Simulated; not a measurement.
# Run times of several calculations on ZnS with Cs replacing Zn

ZnS with Cs replacing Zn, cell charge -1. Cell: 24 atoms, space group P31m, a = 6.621 Å, b = 6.621 Å, c = 12.520 Å, α = 90.00°, β = 90.00°, γ = 120.00°.

All runs are DFT with the program on 1 thread of Arm Neoverse V1 (aarch64; 8 cores open to the job, memory cap 3.0 GiB, no GPU), a shared host.

Problem. Rank the runs by wall time, shortest first.
A. single point, PBE, 420 eV, 3×3×2 k-points, smearing 0.01 eV
B. single point at relaxed positions, r2SCAN, 500 eV, 3×3×2 k-points, smearing 0.01 eV
C. relaxation of the ions, PBE, 420 eV, 3×3×2 k-points, smearing 0.01 eV

Solution. A (78 s, 0.87 GiB), B (2.7 min, 1.7 GiB), C (6.6 min, 0.96 GiB).
